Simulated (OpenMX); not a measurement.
# RuN (F-43m) in OpenMX: reference runs

Aim: a first look at RuN with PBE, on the cell as given.

Program: OpenMX 3.8.5. These are calculated values, not measurements. Logs are shortened: lines on timing, memory, paths and dates and some standing lists are left out, and cuts for length are marked.

## (1) The crystal as given

The structure is cubic, space group F-43m (No. 216). Conventional cell: a = 4.564 Å, b = 4.564 Å, c = 4.564 Å, α = 90.00°, β = 90.00°, γ = 90.00°. Ru (site symmetry -43m) has 4 N at 1.98 Å as nearest neighbours. Around N (site symmetry -43m) lie 4 Ru at 1.98 Å.

The cell comes from a database or a generator and needn't be the stable form of this composition.

## (2) Single point, PBE

RuN.dat

```
System.CurrrentDirectory             ./
System.Name                          RuN
DATA.PATH                            ./DFT_DATA13
level.of.stdout                      1
level.of.fileout                     1
Species.Number                       2
<Definition.of.Atomic.Species
  Ru  Ru7.0-s3p2d2           Ru_PBE13
  N   N6.0-s2p2d1            N_PBE13
Definition.of.Atomic.Species>

Atoms.Number                         2
Atoms.SpeciesAndCoordinates.Unit     FRAC
<Atoms.SpeciesAndCoordinates
    1  Ru    0.0000000000    0.0000000000    0.0000000000   7.000  7.000
    2  N     0.2500000000    0.2500000000    0.2500000000   2.500  2.500
Atoms.SpeciesAndCoordinates>

Atoms.UnitVectors.Unit               Ang
<Atoms.UnitVectors
     0.0000000000    2.2821370000    2.2821370000
     2.2821370000    0.0000000000    2.2821370000
     2.2821370000    2.2821370000    0.0000000000
Atoms.UnitVectors>

scf.XcType                           GGA-PBE
scf.SpinPolarization                 off
scf.ElectronicTemperature            580.226
scf.energycutoff                     400.0
scf.maxIter                          100
scf.EigenvalueSolver                 band
scf.Kgrid                            11 11 11
scf.Mixing.Type                      rmm-diisk
scf.Init.Mixing.Weight               0.05
scf.Min.Mixing.Weight                0.001
scf.Max.Mixing.Weight                0.3
scf.Mixing.History                   25
scf.Mixing.StartPulay                8
scf.criterion                        1.0e-8
scf.stress.tensor                    on
MD.Type                              nomd
```

Potentials or basis: OpenMX 2013 PBE set, Ru7.0-s3p2d2, N6.0-s2p2d1, grid cutoff 400 Ry.

Started as:

```bash
$ openmx RuN.dat -nt 1 > RuN.std
```

RuN.out:

```text
Required cutoff energy (Ryd) for 3D-grids = 400.0000
      Used cutoff energy (Ryd) for 3D-grids = 407.5490, 407.5490, 407.5490
  Num. of grids of a-, b-, and c-axes = 32, 32, 32

  Num.Grid1.    32
  Num.Grid2.    32
  Num.Grid3.    32

  Cell_Volume =    160.417461473847 (Bohr^3)
  GridVol     =      0.004895552413 (Bohr^3)
  Cell vectors (bohr) of the grid cell (gtv)
    gtv_a =  0.000000000000,  0.134769174950,  0.134769174950
    gtv_b =  0.134769174950,  0.000000000000,  0.134769174950
    gtv_c =  0.134769174950,  0.134769174950,  0.000000000000
    |gtv_a| =  0.190592395004
    |gtv_b| =  0.190592395004
    |gtv_c| =  0.190592395004

***********************************************************

***********************************************************
                  SCF history at MD= 1
***********************************************************

   SCF=   1  NormRD=  1.000000000000  Uele= -15.477083197559
   SCF=   2  NormRD=  2.257136085201  Uele= -15.521333736929
   SCF=   3  NormRD=  2.193855305299  Uele= -15.527076448335
   SCF=   4  NormRD=  1.137255398450  Uele= -15.638997252797
   SCF=   5  NormRD=  0.665344637475  Uele= -15.716515891211
   SCF=   6  NormRD=  0.455252459622  Uele= -15.742647709581
   SCF=   7  NormRD=  0.313491718496  Uele= -15.741526638603
   SCF=   8  NormRD=  0.216931380199  Uele= -15.743171934522
   SCF=   9  NormRD=  0.038207588178  Uele= -15.734026716335
   SCF=  10  NormRD=  0.001654717067  Uele= -15.736782460558
   SCF=  11  NormRD=  0.000378579479  Uele= -15.736937865376
   SCF=  12  NormRD=  0.000017278100  Uele= -15.736809177541
   SCF=  13  NormRD=  0.000001221743  Uele= -15.736812409946
   SCF=  14  NormRD=  0.000000405823  Uele= -15.736811884440
   SCF=  15  NormRD=  0.000000057972  Uele= -15.736811722217
   SCF=  16  NormRD=  0.000000004200  Uele= -15.736811723672

***********************************************************
        Total energy (Hartree) at MD = 1
***********************************************************

  Uele.        -15.736811723672

  Ukin.         36.933478776997
  UH0.       -1393.508722411437
  UH1.           0.026997187112
  Una.         -35.248953035876
  Unl.          -2.331422932773
  Uxc0.         -7.295491761325
  Uxc1.         -7.295491761325
  Ucore.      1327.651996462701
  Uhub.          0.000000000000
  Ucs.           0.000000000000
  Uzs.           0.000000000000
  Uzo.           0.000000000000
  Uef.           0.000000000000
  UvdW           0.000000000000
  Utot.        -81.067609475925

  Note:
[... 19 lines left out ...]
  (see also PRB 72, 045121(2005) for the energy contributions)

  Chemical potential (Hartree)      -0.177582690930

***********************************************************
           Eigenvalues (Hartree) of SCF KS-eq.
***********************************************************

   Chemical Potential (Hatree) =  -0.17758269093034
   Number of States            =  19.00000000000009
   Eigenvalues
              Up-spin           Down-spin

   kloop=0
   k1=  -0.45454 k2=  -0.45455 k3=  -0.45454

    1   -1.77175830062952  -1.77175830062952
    2   -1.76516521139822  -1.76516521139822
    3   -1.76516513837987  -1.76516513837987
    4   -0.76155852986781  -0.76155852986781
    5   -0.41248725927897  -0.41248725927897
    6   -0.41098711468716  -0.41098711468716
[... 8 lines left out ...]
   15    0.49538184664014   0.49538184664014
   16    0.49538223909025   0.49538223909025
   [... 16 higher levels ...]

   kloop=1
   k1=  -0.45454 k2=  -0.45455 k3=  -0.36363

    1   -1.77137865254173  -1.77137865254173
    2   -1.76549234393035  -1.76549234393035
    3   -1.76534999690681  -1.76534999690681
    4   -0.76139985140448  -0.76139985140448
    5   -0.42013854437145  -0.42013854437145
    6   -0.40755760604233  -0.40755760604233
[... 8 lines left out ...]
   15    0.47660558075748   0.47660558075748
   16    0.48375391483683   0.48375391483683
   [... 16 higher levels ...]

   [... 663 further k-points ...]

   kloop=665
   k1=   0.00000 k2=  -0.00000 k3=   0.00000

    1   -1.76433468947257  -1.76433468947257
    2   -1.76422948020440  -1.76422948020440
    3   -1.76422940602616  -1.76422940602616
    4   -0.79454220539050  -0.79454220539050
    5   -0.43481169132506  -0.43481169132506
    6   -0.43445091279847  -0.43445091279847
[... 8 lines left out ...]
   15    0.45504390214093   0.45504390214093
   16    0.45508458980536   0.45508458980536
   [... 16 higher levels ...]

***********************************************************
                   Mulliken populations
***********************************************************

  Total spin moment (muB)   0.000000000

                    Up spin      Down spin     Sum           Diff
      1   Ru      6.690930840  6.690930840  13.381861681   0.000000000
      2    N      2.809069160  2.809069160   5.618138319   0.000000000

 Sum of MulP: up   =     9.50000 down          =     9.50000
              total=    19.00000 ideal(neutral)=    19.00000

  Decomposed Mulliken populations

    1   Ru          Up spin      Down spin     Sum           Diff
            multiple
  s           0    0.041579243  0.041579243   0.083158486   0.000000000
   sum over m      0.041579243  0.041579243   0.083158486   0.000000000
  s           1    0.033633189  0.033633189   0.067266378   0.000000000
   sum over m      0.033633189  0.033633189   0.067266378   0.000000000
  s           2   -0.004798363 -0.004798363  -0.009596726   0.000000000
   sum over m     -0.004798363 -0.004798363  -0.009596726   0.000000000
   sum over m+mul  0.070414069  0.070414069   0.140828139   0.000000000
  px          0    0.996078976  0.996078976   1.992157951   0.000000000
  py          0    0.996078972  0.996078972   1.992157943   0.000000000
  pz          0    0.996078968  0.996078968   1.992157936   0.000000000
   sum over m      2.988236915  2.988236915   5.976473831   0.000000000
  px          1    0.089272120  0.089272120   0.178544240   0.000000000
  py          1    0.089271884  0.089271884   0.178543769   0.000000000
  pz          1    0.089271888  0.089271888   0.178543776   0.000000000
   sum over m      0.267815893  0.267815893   0.535631785   0.000000000
   sum over m+mul  3.256052808  3.256052808   6.512105616   0.000000000
  d3z^2-r^2   0    0.851712593  0.851712593   1.703425187   0.000000000
  dx^2-y^2    0    0.851712480  0.851712480   1.703424959   0.000000000
  dxy         0    0.557898995  0.557898995   1.115797990   0.000000000
  dxz         0    0.557898969  0.557898969   1.115797939   0.000000000
  dyz         0    0.557899210  0.557899210   1.115798420   0.000000000
   sum over m      3.377122248  3.377122248   6.754244495   0.000000000
  d3z^2-r^2   1   -0.005629963 -0.005629963  -0.011259925   0.000000000
  dx^2-y^2    1   -0.005629987 -0.005629987  -0.011259973   0.000000000
  dxy         1   -0.000466118 -0.000466118  -0.000932235   0.000000000
  dxz         1   -0.000466108 -0.000466108  -0.000932216   0.000000000
  dyz         1   -0.000466110 -0.000466110  -0.000932220   0.000000000
   sum over m     -0.012658285 -0.012658285  -0.025316569   0.000000000
   sum over m+mul  3.364463963  3.364463963   6.728927926   0.000000000

    2    N          Up spin      Down spin     Sum           Diff
            multiple
  s           0    0.863547980  0.863547980   1.727095960   0.000000000
   sum over m      0.863547980  0.863547980   1.727095960   0.000000000
  s           1    0.003616905  0.003616905   0.007233811   0.000000000
   sum over m      0.003616905  0.003616905   0.007233811   0.000000000
   sum over m+mul  0.867164886  0.867164886   1.734329771   0.000000000
  px          0    0.626817869  0.626817869   1.253635738   0.000000000
  py          0    0.626817910  0.626817910   1.253635820   0.000000000
  pz          0    0.626817919  0.626817919   1.253635839   0.000000000
   sum over m      1.880453698  1.880453698   3.760907397   0.000000000
  px          1    0.001969555  0.001969555   0.003939109   0.000000000
  py          1    0.001969560  0.001969560   0.003939120   0.000000000
  pz          1    0.001969565  0.001969565   0.003939131   0.000000000
   sum over m      0.005908680  0.005908680   0.011817360   0.000000000
   sum over m+mul  1.886362378  1.886362378   3.772724756   0.000000000
  d3z^2-r^2   0    0.012722360  0.012722360   0.025444720   0.000000000
  dx^2-y^2    0    0.012722378  0.012722378   0.025444757   0.000000000
  dxy         0    0.010032376  0.010032376   0.020064752   0.000000000
  dxz         0    0.010032383  0.010032383   0.020064766   0.000000000
  dyz         0    0.010032398  0.010032398   0.020064797   0.000000000
   sum over m      0.055541896  0.055541896   0.111083792   0.000000000
   sum over m+mul  0.055541896  0.055541896   0.111083792   0.000000000

***********************************************************
       xyz-coordinates (Ang) and forces (Hartree/Bohr)
***********************************************************

<coordinates.forces
  2
    1    Ru     0.00000   0.00000   0.00000  -0.000298696167 -0.000298766507 -0.000298708543
    2     N     1.14107   1.14107   1.14107   0.000297779716  0.000297849954  0.000297792010
coordinates.forces>

***********************************************************
       Fractional coordinates of the final structure
***********************************************************

     1     Ru     0.00000000000000   0.00000000000000   0.00000000000000
     2      N     0.25000000000000   0.25000000000000   0.25000000000000
```

It took 4.1 min on 1 thread of Intel Xeon Platinum 8375C at 2.90GHz (Ice Lake), shared host; peak memory 0.55 GiB.

What came out:

| Item | Value |
| --- | --- |
| Free energy | -2205.9702 eV |
| Pressure | 3.9 GPa |
| Band gap on the k mesh | none (metal or under the smearing width) |
| Mulliken charges | Ru +0.62; N -0.62 e |

Caveat: Mulliken charges move with the basis; the basis of atomic orbitals isn't converged, which shifts pressures, moduli and gaps.
